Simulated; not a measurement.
# GaP: a sublattice moved along a line

These are results of DFT PBEsol, scalar-relativistic, plane waves, PAW, not measurements. Settings: plane waves to 420 eV, k-mesh 12×12×4 (Γ-centred), Gaussian smearing 0.05 eV. No spin polarisation. Energies are free energies at this smearing, counted from the undisturbed cell; pressure is positive in compression.

Reference structure (as given, not relaxed at this level; it stands at -0.6 GPa; this wurtzite form isn't the usual structure):

```
CELL_PARAMETERS angstrom
3.84172 0.00000 0.00000
-1.92086 3.32703 0.00000
0.00000 0.00000 6.33293
ATOMIC_POSITIONS crystal
Ga 0.66667 0.33333 0.50005
Ga 0.33333 0.66667 0.00005
P 0.66667 0.33333 0.87395
P 0.33333 0.66667 0.37395
```

Every P atom is moved by x along the Cartesian unit vector (0.707, 0.707, 0.000); the cell and all other atoms stay fixed.

| x (Å) | ΔE (meV/cell) |
| --- | --- |
| -0.5000 | 2634.9 |
| -0.2500 | 628.8 |
| 0.0000 | 0.0 |
| 0.0625 | 38.8 |
| 0.1250 | 155.6 |
| 0.1875 | 351.6 |
| 0.3125 | 990.4 |
| 0.3750 | 1440.9 |
| 0.4375 | 1986.3 |

(1) Predict the pressure (GPa) at each point.

Answers

(1)
```tsv
x (Å)	pressure (GPa)
-0.5000	9.1
-0.2500	1.7
0.0000	-0.6
0.0625	-0.4
0.1250	0.0
0.1875	0.7
0.3125	3.0
0.3750	4.6
0.4375	6.7
```

Cost: 9 runs of about 9.8 core-minutes in all, on Intel Xeon Processor @ 2.70GHz (shared hosts).